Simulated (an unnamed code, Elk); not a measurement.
**LiPb: a sweep of one setting**

```xyz
2
Lattice="3.5220 0.0000 0.0000 0.0000 3.5220 0.0000 0.0000 0.0000 3.5220" Properties=species:S:1:pos:R:3 pbc="T T T"
Li    1.7610    1.7610    1.7610
Pb    0.0000    0.0000    0.0000
```

Atoms are numbered in the order listed.

The cell is COD entry 1522614, as deposited and not checked against the literature; nothing was relaxed. It is an old determination, and later ones may differ.

Spin–orbit coupling is left out, though it moves levels of the heavy atoms by tenths of an eV or more.

Sphere radii of the base run: Li 1.80, Pb 2.80 bohr.

Level of theory: DFT, PBE, all-electron APW+lo, Dirac cores, scalar-relativistic bands in Elk 11.2.3 with local patches.

The runs use a Γ-centred 8×8×8 k mesh, Fermi–Dirac smearing of 0.0816 eV, R·Kmax = 8 on the mean sphere radius, lmax = 10, no spin polarisation; the unnamed code's LAPW agrees with Elk's plain run of this crystal in finding no gap (where the two part, Elk's levels and gaps are left out). One setting is then changed at a time.

| nrmtscf | free energy less the base's (meV/atom) | charge in the sphere of Li1 (e) | loops | basis size at Γ |
| --- | --- | --- | --- | --- |
| 2.0 (base) | 0.0 | 2.129 | 17 | 227 |
| 0.5 | ? | ? | 17 | 227 |
| 1.0 | -0.1 | 2.129 | 17 | 227 |
| 1.5 | -0.1 | 2.129 | 17 | 227 |
| 3.0 | 0.0 | 2.129 | 17 | 227 |

(1) Give the missing entry: row "0.5", column "charge in the sphere of Li1 (e)".

(2) Fill in "free energy less the base's (meV/atom)" for the row "0.5".

Answers

(1) 2.096.

(2) 47.4.

Wall-clock times with 2 atoms in the input: unnamed code, 16 s, on one thread of Intel Xeon Platinum 8559C (Emerald Rapids), where recorded. Some hosts were shared with other jobs. The unnamed code was a development build.
